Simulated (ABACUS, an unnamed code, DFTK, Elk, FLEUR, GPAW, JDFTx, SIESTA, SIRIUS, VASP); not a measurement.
## KCl: 11 runs at one level of theory

```
K Cl
1.0
     0.00000    3.14647    3.14647
     3.14647    0.00000    3.14647
     3.14647    3.14647    0.00000
K Cl
1 1
Direct
  0.00000 0.00000 0.00000
  0.50000 0.50000 0.50000
```

Alike in all runs: task equation of state; functional PBEsol; k mesh 7 × 7 × 7; occupations fermi-dirac, width 0.05 eV; no spin polarisation; no spin-orbit coupling.

```json
{"program and potentials": "SIRIUS, all-electron FP-LAPW, apw+lo standard", "plane-wave cutoff (eV)": "-", "notes": "-", "equilibrium volume (Å³/atom)": "30.41", "bulk modulus (GPa)": "18.4"}
{"program and potentials": "ABACUS, PseudoDojo NC SR 0.4.1 PBEsol standard, plane waves", "plane-wave cutoff (eV)": "1007", "notes": "-", "equilibrium volume (Å³/atom)": "30.41", "bulk modulus (GPa)": "18.5"}
{"program and potentials": "JDFTx, PseudoDojo-SR-PBEsol-0.4.1-standard with smoothed tails", "plane-wave cutoff (eV)": "1007", "notes": "-", "equilibrium volume (Å³/atom)": "30.41", "bulk modulus (GPa)": "18.5"}
{"program and potentials": "FLEUR, all-electron, FLAPW", "plane-wave cutoff (eV)": "-", "notes": "-", "equilibrium volume (Å³/atom)": "30.43", "bulk modulus (GPa)": "18.5"}
{"program and potentials": "SIRIUS, PseudoDojo 0.4.1 PBEsol standard (scalar relativistic)", "plane-wave cutoff (eV)": "1030", "notes": "-", "equilibrium volume (Å³/atom)": "30.41", "bulk modulus (GPa)": "18.5"}
{"program and potentials": "unnamed code, all-electron LAPW, scalar-relativistic", "plane-wave cutoff (eV)": "-", "notes": "-", "equilibrium volume (Å³/atom)": "30.42", "bulk modulus (GPa)": "18.4"}
{"program and potentials": "GPAW, PAW data sets generated for this functional", "plane-wave cutoff (eV)": "600", "notes": "-", "equilibrium volume (Å³/atom)": "30.40", "bulk modulus (GPa)": "18.8"}
{"program and potentials": "Elk, all-electron APW+lo, large basis", "plane-wave cutoff (eV)": "-", "notes": "-", "equilibrium volume (Å³/atom)": "30.42", "bulk modulus (GPa)": "18.4"}
{"program and potentials": "VASP, PBE PAW files Cl, K_sv, 520 eV", "plane-wave cutoff (eV)": "520", "notes": "potentials made for PBE", "equilibrium volume (Å³/atom)": "30.57", "bulk modulus (GPa)": "18.4"}
{"program and potentials": "DFTK, PseudoDojo SR PBEsol 0.4.1 standard (PBEsol)", "plane-wave cutoff (eV)": "1007", "notes": "-", "equilibrium volume (Å³/atom)": "30.41", "bulk modulus (GPa)": "18.4"}
{"program and potentials": "SIESTA, files PseudoDojo sr-pbesol-0.4.1-standard, DZP (energy shift 0.003 Ry; two zetas on semicore shells; d shell added on K)", "plane-wave cutoff (eV)": "-", "notes": "atomic basis", "equilibrium volume (Å³/atom)": "30.31", "bulk modulus (GPa)": "18.8"}
```

The equilibrium volume spans 30.31 (SIESTA, files PseudoDojo sr-pbesol-0.4.1-standard, DZP (energy shift 0.003 Ry; two zetas on semicore shells; d shell added on K)) to 30.57 Å³/atom (VASP, PBE PAW files Cl, K_sv, 520 eV), with all-electron results at 30.41 to 30.43. The bulk modulus spans 18.4 (SIRIUS, all-electron FP-LAPW, apw+lo standard) to 18.8 GPa (SIESTA, files PseudoDojo sr-pbesol-0.4.1-standard, DZP (energy shift 0.003 Ry; two zetas on semicore shells; d shell added on K)), with all-electron results at 18.4 to 18.5. Rows in atomic bases carry the error of their basis and grid, which can be large.

Differences between rows come from potentials, basis sets and numerical settings, since the functional is the same but for its coding. Runs on potential files found faulty are left out.

Run times (inputs of 2 atoms): PBEsol equation of state in the unnamed code, 25 s on one thread. The times give a sense of scale. The hosts were shared, so the times are rough. The unnamed code was a development build.
